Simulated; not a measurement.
The system is CaGe2Pd2.

```xyz
5
Lattice="-2.1546 2.1546 5.0561 2.1546 -2.1546 5.0561 2.1546 2.1546 -5.0561" Properties=species:S:1:pos:R:3 pbc="T T T"
Pd    2.1546    0.0000    2.5280
Pd    0.0000    2.1546    2.5280
Ge    0.0000    0.0000    6.3078
Ge    0.0000    0.0000    3.8043
Ca    0.0000    0.0000    0.0000
```

The cell is a database's computed one.

| Quantity | Value |
| --- | --- |
| Program | unnamed code |
| Task | relaxation of cell and atoms |
| Functional | LDA |
| Potentials or basis | built-in PAW |
| Cutoff | 420 eV (not typed: the program's choice for these potentials) |
| k mesh | 9 × 9 × 9 |
| Occupations | fermi-dirac, width 0.05 eV |
| Spin | no spin polarisation |

At the start: volume 18.78 Å³/atom.

Question: How do energy, volume and symmetry change on relaxing?

Answer: It ends after 6 steps and the volume is 17.79 Å³/atom (-5.3 %); space group I4/mmm (No. 139, to 0.05 Å).

The path:
```csv
step,energy change (eV),largest force (eV/Å),volume (Å³)
1,0.0000,0.2941,93.89
2,-0.0835,0.1502,88.38
3,-0.0868,0.0336,89.11
4,-0.0872,0.0091,89.02
5,-0.0873,0.0048,88.95
6,-0.0864,0.0048,88.95
```

Final structure:
```
Pd Ge Ca
1.0
    -2.10114    2.10114    5.03688
     2.10114   -2.10114    5.03688
     2.10114    2.10114   -5.03688
Pd Ge Ca
2 2 1
Direct
  0.25000 0.75000 0.50000
  0.75000 0.25000 0.50000
  0.62226 0.62226 0.00000
  0.37774 0.37774 0.00000
  0.00000 0.00000 0.00000
```

Caveat: the plane-wave basis is chosen anew once the cell has moved, so the energies of steps on either side of that aren't comparable; the PAW data sets come from PBE, with cores solved anew for the run's functional, which leaves a small shift of forces and pressure.

The LDA cell relaxation behind this (5 atoms in its input) needed 42 s (wall time) on 2 threads of Intel Xeon Platinum 8259CL (Skylake/Cascade Lake), with a peak memory of 0.62 GiB. Command: `dft run input.yaml --threads 2 --pin off --max-ram 5632MiB --backend cpu --events-out ev --progress --plain --runs-dir out`. The host was shared, so the time is rough. The program was a development build.
